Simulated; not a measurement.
Bulk crystal (HfS2) after relaxation:

```cif
data_structure
_symmetry_space_group_name_H-M 'P-3m1'
_symmetry_Int_Tables_number 164
_cell_length_a 3.6514
_cell_length_b 3.6514
_cell_length_c 6.8573
_cell_angle_alpha 90.000
_cell_angle_beta 90.000
_cell_angle_gamma 120.000
_cell_volume 79.18
loop_
_atom_site_label
_atom_site_type_symbol
_atom_site_symmetry_multiplicity
_atom_site_Wyckoff_symbol
_atom_site_fract_x
_atom_site_fract_y
_atom_site_fract_z
_atom_site_occupancy
Hf1 Hf 1 a 0.00000 0.00000 0.00000 1
S1 S 2 d 0.66667 0.33333 0.78901 1
```

Miller indices refer to the conventional cell of P-3m1 (No. 164), a = 3.651 Å, b = 3.651 Å, c = 6.857 Å, α = 90.00°, β = 90.00°, γ = 120.00°. The bulk's gap is 1.25 eV.

The (100) slab of 12 planes, 11.6 Å thick with 15 Å of vacuum as cut; outer planes S (top) and Hf (bottom).

These are results of an electronic-structure code, DFT PBE, scalar-relativistic, plane waves, PAW, not measurements. Plane waves to 420 eV, a k mesh through Γ of 7×4×1 on the computed 12-atom cell and Gaussian smearing (0.05 eV); no spin polarisation. The cell repeats along c with a dipole correction in the vacuum.

This cut of an insulator is polar or leaves open shells, so the slab is metallic here; real surfaces compensate by reconstruction or adsorbates. The slab's middle planes relax by over 3 % too, so it holds no bulk-like region.

Results for the relaxed slab:

- Surface energy (mean of both faces): 2.11 J/m²
- Gap of the slab on the mesh: none (metal or semimetal)
- Work function: 6.89 eV (top), 3.85 eV (bottom)
- Dipole of the slab along +c, per cell: -0.42 e·Å

Relaxation lowers the energy by 0.353 J/m² a face; the largest move is 0.352 Å.

```tsv
plane (bottom to top)	atoms	spacing to next, bulk (Å)	relaxed (Å)	change (%)
1	Hf	1.054	0.599	-43.2
2	S	1.054	1.100	+4.4
3	S	1.054	1.354	+28.4
4	Hf	1.054	0.784	-25.6
5	S	1.054	1.039	-1.5
6	S	1.054	1.333	+26.5
7	Hf	1.054	0.776	-26.4
8	S	1.054	1.046	-0.8
9	S	1.054	1.320	+25.2
10	Hf	1.054	0.758	-28.1
11	S	1.054	1.257	+19.3
12	S
```

Spin-orbit coupling is left out, which matters for the bands of heavy elements.

Wall times, where recorded: PBE cell relaxation (3 atoms), 12 s; PBE single point (2 runs, 3 to 12 atoms), 14 to 66 s each; PBE relaxation (12 atoms), 12 min. They ran on one thread of various AMD EPYC and Intel Xeon processors. Launch command of the longest: `dft run input.yaml --threads 1 --pin off --max-ram 2560MiB --backend cpu --events-out ev --progress --plain --runs-dir out`. Each time covers all that its run computed. The hosts were shared, and the program was a development build.
